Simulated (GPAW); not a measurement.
# CrTe2 (P-3m1) in GPAW: single point with PBEsol

Aim: the single point of CrTe2 with PBEsol.

All numbers are computed with GPAW 26.7.0; they aren't measurements. Logs are shortened: lines on timing, memory, paths and dates and some standing lists are left out, and cuts for length are marked. The log counts tension as positive stress, the text compression.

## Step 1: Starting point

Symmetry: P-3m1, No. 164, trigonal system. The conventional cell has a = 3.863 Å, b = 3.863 Å, c = 6.200 Å, α = 90.00°, β = 90.00°, γ = 120.00°. Te (site symmetry 3m) is surrounded by 3 Cr at 2.71 Å. Cr (site symmetry -3m) is surrounded by 6 Te at 2.71 Å.

The cell is a database's computed one.

## Step 2: Single point, PBEsol, collinear spin, ferromagnetic start

Input file run.py:

```python
from ase import Atoms
from ase.dft.bandgap import bandgap
from ase.io import write
from ase.units import GPa
from gpaw import GPAW, PW, setup_paths

setup_paths.insert(0, '.')

atoms = Atoms(['Te', 'Te', 'Cr'],
              cell=[[3.8632595901, 0.0, 0.0],
                    [-1.9316297951, 3.3456809465, 0.0],
                    [0.0, 0.0, 6.1995532122]],
              scaled_positions=[[0.6666666667, 0.3333333333, 0.74787547],
                                [0.3333333333, 0.6666666667, 0.25212453],
                                [0.0, 0.0, 0.5]],
              pbc=True)
atoms.set_initial_magnetic_moments([0.0, 0.0, 4.0])

calc = GPAW(mode=PW(450),
            xc='PBEsol',
            kpts={'size': (7, 7, 4), 'gamma': True},
            occupations={'name': 'fermi-dirac', 'width': 0.05},
            nbands=20,
            maxiter=120,
            txt='gpaw.txt')
atoms.calc = calc
energy = atoms.get_potential_energy()
forces = atoms.get_forces()
stress = atoms.get_stress()
calc.write('gs.gpw')
write('result.traj', atoms)
print(f'Energy: {energy:.6f} eV')
print('Forces (eV/A):')
print(forces.round(4))
print('Stress (GPa):', (stress / GPa).round(3))
print('Moments:', calc.get_magnetic_moments().round(3))
print('Fermi level:', round(calc.get_fermi_level(), 4), 'eV')
print(f'Gap: {bandgap(calc)[0]:.4f} eV, direct: {bandgap(calc, direct=True)[0]:.4f} eV')
```

Potentials or basis: PAW data sets generated in the run's folder for this functional, pw.

Command:

```sh
gpaw-setup -f PBEsol Cr Te
OMP_NUM_THREADS=1 python run.py
```

gpaw.txt:

```text
__  _  _
 | _ |_)|_||  |
 |__||  | ||/\| - 26.7.0

Input parameters:
  mode=PW(ecut=450.00000000000006),
  kpts=MonkhorstPack(size=(7, 7, 4), gamma=True),
  maxiter=120,
  nbands=20,
  occupations=Occupations(name='fermi-dirac', width=0.05),
  xc=XC(name='PBEsol')

Diagonalizing LCAO Hamiltonian
Converting LCAO to pw mode

             Te

       Cr
         Te

Atoms  # Å, Bohr magnetons
|   | symbol |         x |        y |        z |    initial magnetic moments |
|---|--------|-----------|----------|----------|-----------------------------|
| 0 |     Te |  1.931630 | 1.115227 | 4.636494 | ( 0.0000,  0.0000,  0.0000) |
| 1 |     Te | -0.000000 | 2.230454 | 1.563059 | ( 0.0000,  0.0000,  0.0000) |
| 2 |     Cr |  0.000000 | 0.000000 | 3.099777 | ( 0.0000,  0.0000,  4.0000) |

Unit cell  # Å
| periodic |         x |        y |        z |  lengths |     angles |
|----------|-----------|----------|----------|----------|------------|
|      yes |  3.863260 | 0.000000 | 0.000000 | 3.863260 |  90.000000 |
|      yes | -1.931630 | 3.345681 | 0.000000 | 3.863260 |  90.000000 |
|      yes |  0.000000 | 0.000000 | 6.199553 | 6.199553 | 120.000000 |

Number of symmetries: 12
Symmetry operations  # r_c * U_cc + t_c -> r_c
|    | kind |            matrix            |
|----|------|------------------------------|
|  0 |  σ   |  1, 1, 0,  0,-1, 0,  0, 0, 1 |
|  1 |  S6  |  1, 1, 0, -1, 0, 0,  0, 0,-1 |
|  2 |  E   |  1, 0, 0,  0, 1, 0,  0, 0, 1 |
|  3 |  C2  |  1, 0, 0, -1,-1, 0,  0, 0,-1 |
|  4 |  C2  |  0, 1, 0,  1, 0, 0,  0, 0,-1 |
|  5 |  C3  |  0, 1, 0, -1,-1, 0,  0, 0, 1 |
|  6 |  S6  |  0,-1, 0,  1, 1, 0,  0, 0,-1 |
|  7 |  σ   |  0,-1, 0, -1, 0, 0,  0, 0, 1 |
|  8 |  σ   | -1, 0, 0,  1, 1, 0,  0, 0, 1 |
|  9 |  i   | -1, 0, 0,  0,-1, 0,  0, 0,-1 |
| 10 |  C3  | -1,-1, 0,  1, 0, 0,  0, 0, 1 |
| 11 |  C2  | -1,-1, 0,  0, 1, 0,  0, 0,-1 |

BZ-sampling:
  Number of BZ points: 196
  Number of IBZ points: 28

  Monkhorst-Pack size: [7, 7, 4]
  Monkhorst-Pack shift: [0.0, 0.0, 0.125]

K-points  # in reciprocal-cell coordinates
|     |                                coordinates |     weight |
|-----|--------------------------------------------|------------|
|   0 | (  0.00000000,   0.00000000,   0.00000000) | 0.00510204 |
|   1 | (  0.00000000,   0.00000000,   0.25000000) | 0.01020408 |
|   2 | (  0.00000000,   0.00000000,   0.50000000) | 0.00510204 |
|   3 | (  0.14285714,   0.00000000,  -0.25000000) | 0.03061224 |
|   4 | (  0.14285714,   0.00000000,   0.00000000) | 0.03061224 |
|   5 | (  0.14285714,   0.00000000,   0.25000000) | 0.03061224 |
|   6 | (  0.14285714,   0.00000000,   0.50000000) | 0.03061224 |
|   7 | (  0.28571429,  -0.14285714,   0.00000000) | 0.03061224 |
|   8 | (  0.28571429,  -0.14285714,   0.25000000) | 0.06122449 |
|   9 | (  0.28571429,  -0.14285714,   0.50000000) | 0.03061224 |
| ... |                                            |            |
|  27 | (  0.42857143,   0.42857143,   0.50000000) | 0.03061224 |

Plane wave coefficients: 1762
Cutoff: 450.00000000000006 eV

Spin-components: 2 (collinear spins)
Bands:           20
Projectors:      16
Spin-degeneracy: 1
Datatype:        complex128

Parallelization:
  kpt:    1
  domain: 1
  band:   1

Density:
  Valence electrons: 18.0
  Components: 2
  Grid points: [20 20 32]
  Charge: 0.0  # |e|

Potential:
  Grid points: [20 20 32]

species:
  Te:
    name:    Tellurium
    Z:       52.0
    valence: 6
    core:    46
    charge:  0.0  # [|e|]
    compensation charges:
      type: gauss
      rc: 0.36  # [Å]
      lmax: 2
    cutoffs:
      filter: 2.09  # [Å]
      core: 3.17  # [Å]
    projectors
    | kind |    occ | energy [eV] | rcut [Å] |
    |------|--------|-------------|----------|
    |   5s |  2.000 |     -15.132 |    1.180 |
    |   5p |  4.000 |      -5.970 |    1.196 |
    |    s |        |      12.080 |    1.180 |
    |    p |        |      21.241 |    1.196 |
    |    d |        |       0.000 |    1.238 |

    Using partial waves for Te as LCAO basis

  Cr:
    name:    Chromium
    Z:       24.0
    valence: 6
    core:    18
    charge:  0.0  # [|e|]
    compensation charges:
      type: gauss
      rc: 0.35  # [Å]
      lmax: 2
    cutoffs:
      filter: 2.14  # [Å]
      core: 3.04  # [Å]
    projectors
    | kind |    occ | energy [eV] | rcut [Å] |
    |------|--------|-------------|----------|
    |   4s |  1.000 |      -4.015 |    1.164 |
    |   4p |  0.000 |      -0.955 |    1.217 |
    |   3d |  5.000 |      -2.928 |    1.111 |
    |    s |        |      23.196 |    1.164 |
    |    p |        |      26.257 |    1.217 |
    |    d |        |      24.283 |    1.111 |

    Using partial waves for Cr as LCAO basis

Reference energy: -397976.941268  # eV

eigensolver:
  PPCG
  Converge bands: occupied
  niter=2

density mixing:
  MSR1-Mixer
  Pratt-step length: 0.05
  Maximum mixing coefficient: 0.75
  Old densities: 10
  SVD Regularization: 0.005
  Good broyden scale: 1.0
  Trust region scale: 1.0
  Backstep threshold: 4.0
  History deletion threshold: 6.0
  Fourier metric: weight=20.0, sigma=0.015

occupation numbers:
  Fermi-Dirac:
    width: 0.0500  # eV

poisson solver:
  ecut: 3600.0000000000005  # eV

xc functional:
  name: PBEsol with 2 nearest neighbor stencil

convergence criteria:
- Maximum [total energy] change in last 3 cyles: 0.0005 eV / valence electron
- Maximum integral of absolute [dens]ity change: 0.0001 electrons / valence electron
- Maximum integral of absolute [eigenst]ate change: 4e-08 eV^2 / valence electron
maximum number of iterations: 120

SCF iterations
|iter     | |      energy | eigst |  dens |  magmom |
|---------|-|-------------|-------|-------|---------|
|iter:   1| |  -19.688445 | -0.11 |       |  +3.9845|
|iter:   2| |  -17.937777 | -1.40 | -0.55 |  +3.9205|
|iter:   3| |  -17.557731 | -2.08 | -0.76 |  +3.8003|
|iter:   4| |  -17.584948 | -3.26 | -0.97 |  +3.6329|
|iter:   5| |  -17.652518 | -3.02 | -1.03 |  +3.2299|
|iter:   6| |  -17.700091 | -3.01 | -1.25 |  +2.7797|
|iter:   7| |  -17.706742 | -3.87 | -1.74 |  +2.6223|
|iter:   8| |  -17.707675c| -4.84 | -2.17 |  +2.5699|
|iter:   9| |  -17.708002c| -5.12 | -2.49 |  +2.5245|
|iter:  10| |  -17.708027c| -6.37 | -2.97 |  +2.5221|
|iter:  11| |  -17.708028c| -6.98 | -3.34 |  +2.5200|
|iter:  12| |  -17.708028c| -7.57c| -3.77 |  +2.5211|
|iter:  13| |  -17.708028c| -7.63c| -4.34c|  +2.5213|

Converged in 13 steps
Energy contributions relative to reference atoms: (reference = -397976.941268)

Energy contributions:
  Kinetic:          -0.515405
  Coulomb:          -4.506937
  Zero:              0.381907
  External:          0.000000
  Xc:              -13.061037
  Entropy:          -0.013112
  Spinorbit:         0.000000
  ----------------------------
  Free energy:     -17.714584
  Extrapolated:    -17.708028

dipole moment: (-4.688917, -8.121443, -0.000143)  # |e|*Ang

Total magnetic moment: (0.000000, 0.000000, 2.521332)

Local magnetic moments
|        x |        y |         z |
|----------|----------|-----------|
| 0.000000 | 0.000000 | -0.138820 |  # Te   0
| 0.000000 | 0.000000 | -0.138820 |  # Te   1
| 0.000000 | 0.000000 |  2.640522 |  # Cr   2

Fermi level: 5.825
Eigenvalues  # (at kpt = [0.000, 0.000, 0.000])
| band index |      eig [eV] | occ [0-1] |      eig [eV] | occ [0-1] |
|------------|---------------|-----------|---------------|-----------|
|          0 |        -6.415 |     1.000 |        -6.468 |     1.000 |
|          1 |        -4.581 |     1.000 |        -4.723 |     1.000 |
|          2 |         0.854 |     1.000 |         1.026 |     1.000 |
|          3 |         3.386 |     1.000 |         4.322 |     1.000 |
|          4 |         3.386 |     1.000 |         4.322 |     1.000 |
|          5 |         4.669 |     1.000 |         6.755 |     0.000 |
|          6 |         4.670 |     1.000 |         6.755 |     0.000 |
|          7 |         4.939 |     1.000 |         7.069 |     0.000 |
|          8 |         6.866 |     0.000 |         7.130 |     0.000 |
|          9 |         6.866 |     0.000 |         7.133 |     0.000 |
|         10 |         7.208 |     0.000 |         7.418 |     0.000 |
|         11 |         8.276 |     0.000 |         9.207 |     0.000 |
|         12 |         8.276 |     0.000 |         9.208 |     0.000 |
|         13 |        10.632 |     0.000 |        10.764 |     0.000 |
|        ... |               |           |               |           |
|         19 |        16.049 |     0.000 |        16.408 |     0.000 |

No gap
No difference between direct/indirect transitions

Forces  # eV/Ang
|        x |        y |        z |
|----------|----------|----------|
|  0.00000 | -0.00000 | -0.20311 |  # Te   0
| -0.00000 |  0.00000 |  0.20311 |  # Te   1
|  0.00000 |  0.00000 |  0.00000 |  # Cr   2

Stress tensor  # eV/Ang^3
|        x |        y |        z |
|----------|----------|----------|
| 0.027654 | 0.000000 | 0.000000 |
| 0.000000 | 0.027654 | 0.000000 |
| 0.000000 | 0.000000 | 0.024245 |

# Writing to gs.gpw (mode='')
```

Wall time 34 s (1 thread of Arm Neoverse V2, shared host); peak memory 0.19 GiB.

Results:

* Free energy: -17.7146 eV
* Pressure: -4.2 GPa
* Largest force: 0.203 eV/Å
* Band gap on the k mesh: none (metal or under the smearing width)
* Net moment: 2.52 μB per cell
* Site moments: Te -0.14; Cr +2.64 μB

Forces in eV/Å, atoms in the order of the input:
```
Te   0.000  0.000 -0.203
Te   0.000  0.000  0.203
Cr   0.000  0.000  0.000
```

Caveat: the cutoff is short for stress and forces, so pressures can be off by a GPa or more; this functional lacks dispersion, which binds the layers, so the pressure and a relaxed spacing across them are unreliable; a cell with one magnetic atom can't hold antiferromagnetic order, which such compounds often take. The run has no spin-orbit coupling, so splittings on Te are missing.
